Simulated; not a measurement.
SnS2 (Berndtite-2T):

```xyz
3
Lattice="3.6390 0.0000 0.0000 -1.8195 3.1515 0.0000 0.0000 0.0000 5.8680" Properties=species:S:1:pos:R:3 pbc="T T T"
Sn    0.0000    0.0000    0.0000
S     1.8195    1.0505    4.4010
S     0.0000    2.1010    1.4670
```

* Program: an electronic-structure code
* Task: relaxation of cell and atoms
* Functional: BLYP
* Dispersion: D3(BJ)
* Potentials or basis: built-in PAW
* Cutoff: 420 eV (not typed: the program's choice for these potentials)
* k mesh: 8 × 8 × 5
* Occupations: fermi-dirac, width 0.05 eV
* Spin: no spin polarisation

At the start: volume 22.43 Å³/atom.

Where does the relaxation end?

It ends after 6 steps and the volume is 22.17 Å³/atom (-1.1 %); space group P-3m1 (No. 164, to 0.05 Å).

The path:
```
step  energy change (eV)  largest force (eV/Å)  volume (Å³)
   1              0.0000                0.5453        67.30
   2             -0.0369                0.4950        65.84
   3             -0.0596                0.0267        67.60
   4             -0.0626                0.0051        66.63
   5             -0.0626                0.0000        66.53
   6             -0.0626                0.0000        66.53
```

Final structure:
```
CELL_PARAMETERS angstrom
3.71677 0.00000 0.00000
-1.85839 3.21882 0.00000
0.00000 0.00000 5.56060
ATOMIC_POSITIONS crystal
Sn 0.00000 0.00000 0.00000
S 0.66667 0.33333 0.73421
S 0.33333 0.66667 0.26579
```

Caveat: the plane-wave basis is chosen anew once the cell has moved, so the energies of steps on either side of that aren't comparable; the PAW data sets come from PBE, with cores solved anew for the run's functional, which leaves a small shift of forces and pressure.

Timing: the BLYP+D3(BJ) cell relaxation behind this (3 atoms in its input) took 19 s of wall time on 2 threads of Intel Xeon at 2.5 GHz (Skylake/Cascade Lake), with a peak memory of 0.39 GiB. Launch command: `dft run input.yaml --threads 2 --pin off --max-ram 5632MiB --backend cpu --events-out ev --progress --plain --runs-dir out`. The host was shared with other jobs. The program was a development build.
